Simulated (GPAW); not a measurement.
Na2Au:

```xyz
6
Lattice="5.9270 0.0000 0.0000 -3.3546 4.8863 0.0000 -1.2862 -2.4431 5.2446" Properties=species:S:1:pos:R:3 pbc="T T T"
Au    0.6431    1.2216    0.0000
Au    1.9293    3.6647    0.0000
Na    0.8539   -0.4495    2.6223
Na    3.6066    1.2216    0.9650
Na    0.4323    2.8927    2.6223
Na   -2.3204    1.2216    4.2796
```

- Program: GPAW 26.7.0
- Task: relaxation of cell and atoms
- Functional: LDA
- Potentials or basis: the program's PAW data sets (release 1.2.1) made for this functional
- Cutoff: 800 eV
- Basis: pw
- k mesh: 4 × 4 × 4
- Occupations: fermi-dirac, width 0.05 eV
- Spin: no spin polarisation

At the start: pressure -2.8 GPa; volume 25.31 Å³/atom.

Where does the relaxation end?

Over 8 steps the energy falls by 31.0 meV/atom and the volume is 23.44 Å³/atom (-7.4 %); space group I4/mcm (No. 140, to 0.05 Å).

The path:
| step | energy change (eV) | largest force (eV/Å) | pressure (GPa) | volume (Å³) |
| --- | --- | --- | --- | --- |
| 1 | 0.0000 | 0.3054 | -2.83 | 151.89 |
| 2 | -0.0145 | 0.2949 | -2.74 | 151.40 |
| 3 | -0.1792 | 0.0412 | 0.12 | 140.70 |
| 4 | -0.1798 | 0.0443 | 0.05 | 140.87 |
| 5 | -0.1825 | 0.0457 | -0.14 | 141.30 |
| 6 | -0.1850 | 0.0325 | -0.23 | 141.36 |
| 7 | -0.1862 | 0.0109 | -0.15 | 140.98 |
| 8 | -0.1863 | 0.0002 | -0.05 | 140.64 |

Final structure:
```xyz
6
Lattice="5.7796 -0.0094 0.0000 -3.2789 4.7594 0.0000 -1.2503 -2.3750 5.1185" Properties=species:S:1:pos:R:3 pbc="T T T"
Au    0.6252    1.1875    0.0000
Au    1.8755    3.5625    0.0000
Na    0.7219   -0.3800    2.5593
Na    3.5149    1.1828    0.8158
Na    0.5284    2.7551    2.5593
Na   -2.2646    1.1922    4.3027
```

Caveat: the k mesh is coarse; with these Cu and Au data sets, volumes or pressures lay over 1.5 % or 2 GPa off other programs in two to four cells of ten; the real-space grid changes only in steps as the cell moves.

The LDA cell relaxation behind this (6 atoms in its input) took 11 min on one thread of Arm Neoverse V2. The host was shared with other jobs, which can slow a run.
